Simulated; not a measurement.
OsO2: checking dH/dP = V

All numbers below come from DFT PBE, scalar-relativistic, plane waves, PAW. Settings: 420 eV cutoff, 8×8×12 k-mesh, Gaussian smearing of 0.10 eV, no spin polarisation.

The relaxed crystal:

```
Os O
1.0
     4.50882    0.00000    0.00000
     0.00000    4.50882    0.00000
     0.00000    0.00000    3.20556
Os O
2 4
Cartesian
  0.0000 0.0000 0.0000
  2.2544 2.2544 1.6028
  1.3896 1.3896 0.0000
  0.8649 3.6440 1.6028
  3.6440 0.8649 1.6028
  3.1193 3.1193 0.0000
```

Cell and atoms were relaxed at each target pressure within the start's symmetry (P4_2/mnm), at zero temperature; other phases can be more stable under pressure. H = E + PV with P the target; E is the free energy at the smearing used, whose derivative the pressure is, per atom and counted from zero pressure.

Spin–orbit coupling is left out, which can shift energies with elements as heavy as these.

```csv
P (GPa),V (Å³/atom),E − E0 (meV),H − H0 (meV)
0,10.861,0.0,0.0
3,10.746,1.1,202.3
8,10.568,7.1,534.8
15,10.344,23.2,991.6
30,9.934,80.0,1940.2
60,9.307,253.2,3738.4
```

Thermodynamics gives dH/dP = V along a relaxed path. Integrate V over P by the trapezoid rule and compare with the computed enthalpies.

With 1 eV/Å³ = 160.22 GPa, each step adds the mean volume times ΔP / 160.22:
```
P (GPa)  ∫V dP (meV) H − H0 (meV) difference (meV)
      3        202.3         202.3               0.0
      8        534.9         534.8               0.0
     15        991.7         991.6               0.1
     30       1940.9        1940.2               0.8
     60       3742.3        3738.4               3.9
```

V(P) curves upward, so the trapezoid rule runs high; integrating a smooth curve through the same points puts that excess at about 3.9 meV at 60 GPa, against the 3.9 meV found.

At 60 GPa, how much of the enthalpy change is stored energy and how much is the PV term?

E rises by 253 meV/atom and PV is 60 × 9.307 / 160.22 = 3485 meV/atom, so PV makes 93 % of ΔH. So between rival structures at high pressure a small difference in volume can outweigh the difference in energy: 1 % of this volume is worth 34.9 meV/atom at this pressure.

What bulk modulus do the lowest pressures give, and how is the compression shared among the axes?

From the pressures that the runs reached, -2.98 GPa (10.983 Å³) and 3.00 GPa (10.746 Å³), B = −ΔP/Δln V = 5.98 / 0.0218 = 274 GPa, a mean over that range. The linear compressibilities −Δln(length)/ΔP are 1.53 along a, 1.53 along b, 0.59 along c (in TPa⁻¹). With fixed angles they add up to 1/B: 3.65 against 3.65. Softest: a and b, at 42 % of the volume change per axis.

Timing: 7 of the runs behind this (inputs of 6 atoms) needed 59 to 78 s of wall time each (median 65 s), on one thread of Arm Neoverse V2 (where recorded). Among them: PBE cell relaxation, 65 s. Some hosts were shared, and the program was a development build.
